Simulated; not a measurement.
## AlH3O3 and a variant

Base: a COD entry (perhaps calculated rather than measured), ions relaxed with PBE at fixed cell.

```yaml
crystal:
  lattice:
    - [5.06349, 0.00000, 0.00000]
    - [0.00000, 5.13972, 0.00000]
    - [0.00000, 0.00000, 7.25560]
  atoms:
    - { symbol: Al, position: [0.75182, 0.49970, 0.00036] }
    - { symbol: Al, position: [0.25182, 0.00030, 0.99964] }
    - { symbol: Al, position: [0.24818, 0.99970, 0.49964] }
    - { symbol: Al, position: [0.74818, 0.50030, 0.50036] }
    - { symbol: H, position: [0.46489, 0.79749, 0.25332] }
    - { symbol: H, position: [0.96489, 0.70251, 0.74668] }
    - { symbol: H, position: [0.53511, 0.29749, 0.24668] }
    - { symbol: H, position: [0.03511, 0.20251, 0.75332] }
    - { symbol: H, position: [0.28599, 0.54175, 0.52026] }
    - { symbol: H, position: [0.78599, 0.95825, 0.47974] }
    - { symbol: H, position: [0.71401, 0.04175, 0.97974] }
    - { symbol: H, position: [0.21401, 0.45825, 0.02026] }
    - { symbol: H, position: [0.91958, 0.83101, 0.20141] }
    - { symbol: H, position: [0.41958, 0.66899, 0.79859] }
    - { symbol: H, position: [0.08042, 0.33101, 0.29859] }
    - { symbol: H, position: [0.58042, 0.16899, 0.70141] }
    - { symbol: O, position: [0.36741, 0.96307, 0.25007] }
    - { symbol: O, position: [0.86741, 0.53693, 0.74993] }
    - { symbol: O, position: [0.63259, 0.46307, 0.24993] }
    - { symbol: O, position: [0.13259, 0.03693, 0.75007] }
    - { symbol: O, position: [0.91541, 0.82172, 0.44095] }
    - { symbol: O, position: [0.41541, 0.67828, 0.55905] }
    - { symbol: O, position: [0.08459, 0.32172, 0.05905] }
    - { symbol: O, position: [0.58459, 0.17828, 0.94095] }
    - { symbol: O, position: [0.92642, 0.81928, 0.06407] }
    - { symbol: O, position: [0.42642, 0.68072, 0.93593] }
    - { symbol: O, position: [0.07358, 0.31928, 0.43593] }
    - { symbol: O, position: [0.57358, 0.18072, 0.56407] }
```

Atoms are numbered from 1 in the order listed; like atoms form one site, named after its first atom.

Computed with an electronic-structure code: DFT, PBE, plane waves and PAW, scalar-relativistic, 420 eV cutoff, Γ-centred 4×4×3 k-points, Fermi–Dirac smearing 0.02 eV.

**Question.** Variant: x and y compressed by 3 %, ions at fixed fractional positions. What happens to the gradients (10²¹ V/m²)?

**Answer.** 

```json
{"site": "Al", "atoms": "1, 2, 3, 4", "V_zz base": "0.65", "η base": "0.56", "V_zz variant": "-0.95", "η variant": "0.51"}
{"site": "H5", "atoms": "5, 6, 7, 8", "V_zz base": "3.51", "η base": "0.09", "V_zz variant": "4.36", "η variant": "0.08"}
{"site": "H9", "atoms": "9, 10, 11, 12", "V_zz base": "2.82", "η base": "0.09", "V_zz variant": "3.51", "η variant": "0.08"}
{"site": "H13", "atoms": "13, 14, 15, 16", "V_zz base": "2.91", "η base": "0.09", "V_zz variant": "2.90", "η variant": "0.09"}
{"site": "O17", "atoms": "17, 18, 19, 20", "V_zz base": "10.28", "η base": "0.85", "V_zz variant": "9.74", "η variant": "0.86"}
{"site": "O21", "atoms": "21, 22, 23, 24", "V_zz base": "8.06", "η base": "0.84", "V_zz variant": "7.71", "η variant": "0.73"}
{"site": "O25", "atoms": "25, 26, 27, 28", "V_zz base": "8.77", "η base": "0.85", "V_zz variant": "9.35", "η variant": "0.73"}
```

The largest change of V_zz along a kept axis is on H5, from 3.51 to 4.36. In per cent, |V_zz| changes by 0 to +24 on H, -5 to +7 on O (all sites that start above 0.5, bar those whose gradient vanishes or changes sign or whose main axis turns by over 40°). On Al the largest principal value lies along another axis in the second run, so the two V_zz can't be compared directly.

For the variant: At this changed cell the PBE pressure is 15 GPa. The atoms aren't relaxed in the changed cell (largest force 1.4 eV/Å).

Cost: of two timed runs behind this (inputs of 28 atoms), the shorter took 32 s of wall time and the longer 94 s, on one thread of Arm Neoverse V2. Launch command: `dft run input.yaml --threads 1 --pin off --max-ram 3072MiB --backend cpu --events-out ev --progress --plain --runs-dir out`. The hosts were shared, so the times are rough. The program was a development build.
